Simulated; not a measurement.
# Ba (Im-3m): notebook, part 2 of 2

### Step 5. Electron localisation function, LDA+D4, spin-orbit coupling, no magnetisation (cell strained at random at fixed volume)

The input, input.yaml:

```yaml
crystal:
  lattice:
    - [-2.496845, 2.530992, 2.496329]
    - [2.55512, -2.498892, 2.522504]
    - [2.466553, 2.4686, -2.464229]
  atoms:
    - { symbol: Ba, position: [0.0, 0.0, 0.0] }
hamiltonian:
  xc: lda
  pseudopotentials: { kind: paw_fr }
  dispersion: d4
magnetization:
  noncollinear: true
  spin_orbit: true
kpoints:
  mp_grid: { grid: [6, 6, 6] }
scf:
  occupations: { method: cold, width: 0.1 }
output:
  forces: true
  stress: true
  eigenvalues: true
  write_density: true
  write_potential: true
  elf: true
  volumetric_format: npy
```

Potentials or basis: built-in PAW.

Launch:

```console
> dft run input.yaml --threads 1 --pin off --max-ram 2560MiB --backend cpu --events-out ev --progress --plain --runs-dir out
```

Log:

```text
Warning: the engine holds no damping parameters fitted to this dispersion correction and functional, so the run takes those fitted to pbe (hamiltonian.dispersion, under Limitations)
Warning: RAYON_NUM_THREADS=1 ignored (pool sized by the plan → 1); use --threads N
Engine: dft, aarch64-unknown-linux-gnu
Pseudopotentials: kind: paw_fr
Pseudopotential: Ba, paw_fr, valence charge 10, recommended cutoff 420 eV (normal), Ba.paw#standard-fr
Functional definition: SPW92
  exchange = slater_x
  correlation = pw_c
non-collinear run that drives no moment, with spin-orbit: no starting moment large enough to seed its density (crystal.atoms[].spin), no starting occupations that ask for one, no magnetisation constraint and no magnetic field, so the semilocal B_xc is pinned to zero
Crystal: 1 atoms, lattice volume = 62.989 Å³
Basis set: ecut = 420 eV, 1239 PW (Γ)
Bands: 18, of which v1, the nominal top of the filled ones, is band 10 counted from 1 (9 counted from 0)
Symmetry: 2 space group operations + 2 with time reversal
Magnetic group: BNS 2.5 (UNI 5), of the structure as read, at distance tolerance 4.0e-5 Å
k-points: 112 of 216
Projection manifold: j_resolved (fully-relativistic pseudo-atomic orbitals)
Non-local potential: Ba, projectors of the file, l = 0: 3, l = 1: 4, l = 2: 4, l = 3: 4
PAW form: soft (Blöchl's): semilocal exchange-correlation on the pseudo side does not see the compensation charge
PAW frozen core: Ba, regenerated for the run's functional, and the local potential with it (the file was generated under x = pbe(κ = 0.804, μ = 0.2195149727645171), c = pbe(β = 0.06672455060314922))
PAW one-centre angular grid: Ba, 194 points (default); XC on 64 Gauss nodes
Initial density: superposition of atomic densities (chi_scale 0.1, normalization cell)
Initial wavefunctions: pseudopotential atomic-orbital guess
Functional: x = slater, c = lda
SCF iter   1: F=—  HF=-5784.274487 eV  |F-HF|=—  |Δ(HF+E_count)|=         —  Δρ=3.71e-3  dr2=7.46e-3  dr2_m=0.00e0 (ungated)  ethr=3.10e-3  |M|=0.00e0 ∫|m|=0.00e0 μB  |m|>n=0.0e0 m-floor=0.0e0 τ_xc=0.0e0  β_m=0.30  ⟨swp⟩=8.3  Hψ=7146  notcnv=0
preconditioner: auto → Kerker (q_TF=auto, 2.008 Å⁻¹)  [metal: Δε(μ)=0.012 eV  Ē_g=2.757 eV  σ=0.100 eV  W_gap=0.08  n_scr=12 (ndim 8)  ℏωp=6.6 eV  f_vac=0.000  D(μ)=2.15/eV (n_scr^D=12)]
spin=Noncollinear: Kerker preconditioning applied to the charge; magnetization (m_x, m_y, m_z) channels mix plain (no charge-response kernel on spin).
SCF iter   2: F=—  HF=-5784.275048 eV  |F-HF|=—  |Δ(HF+E_count)|=   5.61e-4  S|Δr|=    0.00e0  Δρ=2.89e-3  dr2=4.76e-3  dr2_m=0.00e0 (ungated)  ethr=7.46e-5  |M|=0.00e0 ∫|m|=0.00e0 μB  |m|>n=0.0e0 m-floor=0.0e0 τ_xc=0.0e0  β_m=0.62  ⟨swp⟩=1.4  Hψ=1579  notcnv=0
SCF iter   3: F=—  HF=-5784.276265 eV  |F-HF|=—  |Δ(HF+E_count)|=   1.22e-3  S|Δr|=    0.00e0  Δρ=4.43e-4  dr2=1.61e-4  dr2_m=0.00e0 (ungated)  ethr=4.76e-5  |M|=0.00e0 ∫|m|=0.00e0 μB  |m|>n=0.0e0 m-floor=0.0e0 τ_xc=0.0e0  β_m=0.66  ⟨swp⟩=1.1  Hψ=846  notcnv=0
SCF iter   4: F=—  HF=-5784.276323 eV  |F-HF|=—  |Δ(HF+E_count)|=   5.77e-5  S|Δr|=    0.00e0  Δρ=2.53e-4  dr2=4.60e-5  dr2_m=0.00e0 (ungated)  ethr=1.61e-6  |M|=0.00e0 ∫|m|=0.00e0 μB  |m|>n=0.0e0 m-floor=0.0e0 τ_xc=0.0e0  β_m=0.83  ⟨swp⟩=1.7  Hψ=1019  notcnv=0
SCF iter   5: F=—  HF=-5784.276330 eV  |F-HF|=—  |Δ(HF+E_count)|=   6.97e-6  S|Δr|=    0.00e0  Δρ=3.52e-5  dr2=1.18e-6  dr2_m=0.00e0 (ungated)  ethr=4.60e-7  |M|=0.00e0 ∫|m|=0.00e0 μB  |m|>n=0.0e0 m-floor=0.0e0 τ_xc=0.0e0  β_m=0.92  ⟨swp⟩=2.5  Hψ=1405  notcnv=0
SCF iter   6: F=—  HF=-5784.276330 eV  |F-HF|=—  |Δ(HF+E_count)|=   2.84e-7  S|Δr|=    0.00e0  Δρ=1.43e-5  dr2=1.37e-7  dr2_m=0.00e0 (ungated)  ethr=1.18e-8  |M|=0.00e0 ∫|m|=0.00e0 μB  |m|>n=0.0e0 m-floor=0.0e0 τ_xc=0.0e0  β_m=0.96  ⟨swp⟩=2.8  Hψ=1477  notcnv=0
SCF iter   7: F=-5784.276329 eV  HF=-5784.276329 eV  |F-HF|=1.07e-8  |Δ(HF+E_count)|=   3.56e-8  S|Δr|=    0.00e0  Δρ=3.99e-6  dr2=1.49e-8  dr2_m=0.00e0 (ungated)  ethr=1.00e-9  |M|=0.00e0 ∫|m|=0.00e0 μB  |m|>n=0.0e0 m-floor=0.0e0 τ_xc=0.0e0  ⟨swp⟩=12.6  Hψ=7480  notcnv=0
SCF 1 converged in 7 iterations: F = -5784.276329 eV  dr2 = 1.49e-8
SCF converged after 7 iterations
Stability not checked: this state was not tested for a lower state beside it, because cold or Methfessel-Paxton smearing, or corrected tetrahedra, fill the levels in a way that the test cannot read (fill_not_monotonic; see scf.lower_state_search)
Magnetization: |M| = 0.0000 μB,  M = (+0.0000, +0.0000, +0.0000) μB
Absolute magnetization: 0.0000 μB (∫|m|)
  site 0: m = (+0.0000, +0.0000, +0.0000) μB, |m| = 0.0000 μB  (R = 1.76 Å)
Free energy (F): -5784.276329 eV
Harris-Foulkes:  -5784.276329 eV  (|F-HF|=1.07e-8)
Internal energy: -5784.275269 eV  (E = F + TS)
E sigma→0 (E₀):  -5784.275976 eV
Entropy (-TS):   -0.001061 eV (-1.061 meV/atom)
Fermi energy:    5.616021 eV
--- Per-component energies (eV) ---
  E_band       = -87.582811
  E_kinetic    = 166.431306
  E_local      = -380.630438  (includes V_loc(G=0)·N_el)
  E_nonlocal   = 60.091293
  E_hartree    = 119.343896
  E_xc         = -164.932172
  E_vxc        = -133.278489  (∫ρ·V_xc dr)
  E_paw        = -5062.073133  (= ΣΔE_a)
  E_vpaw       = -38.886635  (= ΣTr[D̂ρ^β])
  E_aug_tail   = -0.000002  (compensation charges beyond the density's cutoff)
  E_ewald      = -522.630720
  E_disp       = -0.158981  (pairwise vdW)
  E_core_change = 0.283684  (= ΣΔE_core)
  E_smearing   = -0.001061  (= −TS)
  E_closure    = 0.000000  (closes the sum)
  Σ components = -5784.276329   (vs F -5784.276329, Δ=0.00e0)
--- Forces (eV/Å), atoms counted from 1 ---
  atom   1  Ba     0.00000000     0.00000000     0.00000000
  max |Σ_I F_I| component: 0.00e0 eV/Å
--- Stress (GPa, compression-positive) ---
       -1.560463       0.118220      -0.216856
        0.118220      -1.545979      -0.124175
       -0.216856      -0.124175      -1.559232
  P = ⅓ Tr σ = -1.5552 GPa (-15.552 kbar)
--- Band table (eV; the first three rows and the last of 112) ---
  k-point 0: bands = ["-23.2889", "-23.2889", "-9.6908", "-9.6908", "-7.5544", "-7.5544", "-7.5378", "-7.5378", "2.8402", "2.8402", "7.2376", "7.2376", "7.3688", "7.3688", "7.4737", "7.4737", "8.8190", "8.8190"]
  k-point 1: bands = ["-23.2775", "-23.2775", "-9.7345", "-9.7345", "-7.6482", "-7.6482", "-7.5704", "-7.5704", "3.3453", "3.3453", "7.0143", "7.0143", "7.0789", "7.0789", "7.8299", "7.8299", "8.3995", "8.3995"]
  k-point 2: bands = ["-23.2545", "-23.2545", "-9.8249", "-9.8249", "-7.8413", "-7.8413", "-7.6092", "-7.6092", "4.3690", "4.3690", "6.4682", "6.4682", "6.5738", "6.5738", "8.6794", "8.6794", "8.8991", "8.8991"]
  k-point 111: bands = ["-23.2124", "-23.2124", "-9.9462", "-9.9462", "-7.9266", "-7.9266", "-7.8940", "-7.8940", "5.0720", "5.0720", "5.0768", "5.0768", "9.2976", "9.2976", "9.7053", "9.7053", "9.7904", "9.7904"]
```

Run time: 29 s. Hardware: 1 thread of Arm Neoverse V1, shared host; peak memory 0.51 GiB.

Results:

| Quantity | Value |
| --- | --- |
| Free energy | -5784.2763 eV |
| Pressure | -1.6 GPa |
| Band gap on the k mesh | none (metal or under the smearing width) |

Caveat: pairwise dispersion overbinds metals, which lowers pressure and volume; the PAW data sets come from PBE, with cores solved anew for the run's functional, which leaves a small shift of forces and pressure; the dispersion damping was fitted for another functional or another form of the correction.

### Step 6. Overview

```tsv
task	level	potentials or basis	spin	cell	k mesh	cutoff (eV)	smearing	driver	other keys	gap on the mesh (eV)	pressure (GPa)
single point	LDA	SSSP efficiency PAW	off	cell strained at random at fixed volume	6 × 6 × 6	408	gaussian 0.025 eV	chain	-	none	-1.1
atomic charges	LDA	PseudoDojo standard (PBE files)	SOC, no magnetisation	as given	8 × 8 × 8	800	tetrahedron	-	basis.ecutwfc = 58.8 Ry; scf.occupations.width = left out; …	none	-1.3
electron localisation function	B3LYP+D4	built-in PAW earlier set	off	volume scaled by 0.96	5 × 5 × 5	360	fermi-dirac 0.05 eV	-	-	none	0.5
electron localisation function	LDA+D4	built-in PAW	SOC, no magnetisation	cell strained at random at fixed volume	6 × 6 × 6	420	cold 0.1 eV	-	-	none	-1.6
```

Caveats: the thresholds are loose for stress (some runs); pairwise dispersion overbinds metals, which lowers pressure and volume (some runs); the PAW data sets come from PBE, with cores solved anew for the run's functional, which leaves a small shift of forces and pressure (some runs); the potentials were made for another functional, which shifts forces and pressure (some runs); with tetrahedron occupations forces and stress needn't match the slope of the energy (some runs); the dispersion damping was fitted for another functional or another form of the correction (some runs).

Absolute energies hang on the potentials; compare differences alone.
